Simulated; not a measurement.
## CeTe2: relaxation of cell and atoms with PBE+D3(BJ)

CeTe2:

```
CELL_PARAMETERS angstrom
4.52000 0.00000 0.00000
0.00000 4.52000 0.00000
0.00000 0.00000 9.12000
ATOMIC_POSITIONS crystal
Ce 0.00000 0.50000 0.74000
Ce 0.50000 0.00000 0.26000
Te 0.00000 0.50000 0.37500
Te 0.50000 0.00000 0.62500
Te 0.50000 0.50000 0.00000
Te 0.00000 0.00000 0.00000
```

| Quantity | Value |
| --- | --- |
| Program | unnamed code |
| Task | relaxation of cell and atoms |
| Functional | PBE |
| Dispersion | D3(BJ) |
| Potentials or basis | built-in PAW |
| Cutoff | 420 eV (not typed: the program's choice for these potentials) |
| k mesh | 6 × 6 × 3 |
| Occupations | fermi-dirac, width 0.05 eV |
| Spin | collinear spin, ferromagnetic start |
| Starting moments | [1.0, 1.0, 0.0, 0.0, 0.0, 0.0] μB |

```json
{"Relaxed volume": "29.61 Å³/atom", "Relaxed cell": "a = 4.478 Å, b = 4.478 Å, c = 8.858 Å, α = 90.00°, β = 90.00°, γ = 90.00°", "Space group after relaxing (to 0.05 Å)": "P4/nmm (No. 129)", "Energy gained by relaxing": "24.0 meV/atom", "Ionic steps": "5", "Pressure after relaxing": "0.0 GPa", "Band gap on the k mesh": "none (metal or under the smearing width)", "Net moment": "1.70 μB per cell", "Absolute moment": "1.97 μB per cell", "Site moments": "Ce +0.86; Te -0.03, -0.02 μB"}
```

Step by step:
| step | energy change (eV) | largest force (eV/Å) | volume (Å³) |
| --- | --- | --- | --- |
| 1 | 0.0000 | 0.5162 | 186.33 |
| 2 | -0.1128 | 0.3894 | 174.67 |
| 3 | -0.1446 | 0.0442 | 178.08 |
| 4 | -0.1453 | 0.0064 | 177.63 |
| 5 | -0.1442 | 0.0064 | 177.63 |

Final structure:
```
CELL_PARAMETERS angstrom
4.47795 0.00000 0.00000
0.00000 4.47795 0.00000
0.00000 0.00000 8.85847
ATOMIC_POSITIONS crystal
Ce 0.00000 0.50000 0.73040
Ce 0.50000 0.00000 0.26960
Te 0.00000 0.50000 0.36493
Te 0.50000 0.00000 0.63507
Te 0.50000 0.50000 0.00000
Te 0.00000 0.00000 0.00000
```

Levels at points of the mesh, in eV from the Fermi level:
Spin up:
```tsv
k point	band 40	band 41	band 42	band 43	band 44	band 45	band 46	band 47	band 48	band 49
(0.00, 0.00, 0.00)	-1.45	-1.45	-0.51	-0.44	-0.12	0.08	0.12	0.12	0.14	0.20
(0.00, -0.50, 0.00)	-2.48	-2.40	-2.40	-1.99	-1.99	0.02	0.02	0.16	0.16	0.19
(-0.50, -0.50, 0.00)	-2.80	-1.89	-1.89	-0.10	-0.10	0.11	0.11	0.19	0.19	0.19
```
Spin down:
```csv
k point,band 40,band 41,band 42,band 43,band 44,band 45,band 46,band 47
"(0.00, 0.00, 0.00)",-1.37,-1.37,-0.38,-0.21,0.42,0.42,0.56,0.62
"(0.00, -0.50, 0.00)",-2.46,-2.38,-2.38,-1.96,-1.96,0.57,0.57,0.65
"(-0.50, -0.50, 0.00)",-2.80,-1.84,-1.84,0.55,0.55,0.67,0.67,0.67
```

Wall time 77 s on 2 threads of Intel(R) Xeon(R) Platinum 8488C (Sapphire Rapids), on a shared host, peak memory 0.94 GiB.

Caveat: the magnetic or orbital state may not be the lowest; the plane-wave basis is chosen anew once the cell has moved, so the energies of steps on either side of that aren't comparable; spin-orbit coupling is left out, which moves the levels of the heavy elements; without U or exact exchange the f levels are misplaced, which can close gaps and shift moments and volumes; pairwise dispersion overbinds metals, which lowers pressure and volume. The state reached can hang on the start; a lower one may exist.
